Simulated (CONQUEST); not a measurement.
Input of a CONQUEST 1.3 run:

The input Conquest_input:

```
IO.Title GeS2
IO.Coordinates coords.dat
IO.FractionalAtomicCoords T
IO.Iprint 2
IO.Iprint_init 1
General.NumberOfSpecies 2
General.PseudopotentialType hamann
AtomMove.TypeOfRun static
AtomMove.FullStress T
Grid.GridCutoff 100
DM.SolutionMethod diagon
Diag.MPMesh T
Diag.GammaCentred T
Diag.MPMeshX 6
Diag.MPMeshY 6
Diag.MPMeshZ 2
Diag.kT 0.00734986
minE.SCTolerance 1e-6
Diag.SmearingType 1
Diag.MPOrder 1
SC.MaxIters 100
IO.AtomChargeOutput T
IO.DumpChargeDensity T
IO.DumpTotPot T
%block ChemicalSpeciesLabel
1 72.610 Ge
2 32.070 S
%endblock
```

File coords.dat:

```
    6.5929766591     0.0000000000     0.0000000000
    0.0000000000     6.4961376438     0.0000000000
    0.0000000000     0.0000000000    21.8076738042
6
  0.5000000000   0.5000000000   0.0000000000 1 T T T
  0.0000000000   0.0000000000   0.5000000000 1 T T T
  0.0000000000   0.5000000000   0.8765436600 2 T T T
  0.0000000000   0.5000000000   0.3765436600 2 T T T
  0.5000000000   0.0000000000   0.6234563400 2 T T T
  0.5000000000   0.0000000000   0.1234563400 2 T T T
```

Potentials or basis: PseudoDojo NC PBEsol, SZP, grid cutoff 100 Ha.

Run with:

```bash
$ Conquest
```

(1) Predict the band gap on the k mesh.

(2) Estimate the largest force.

Answers

(1) 1.01 eV, indirect (least direct gap 1.34 eV).

(2) 1.481 eV/Å.

Caveat: the atomic basis is small; the basis of atomic orbitals isn't converged, which shifts pressures, moduli and gaps.

Timing: the PBEsol single point behind this took 31 s on one thread of Intel Xeon Platinum 8488C (Sapphire Rapids). The host was shared, so the time is rough.
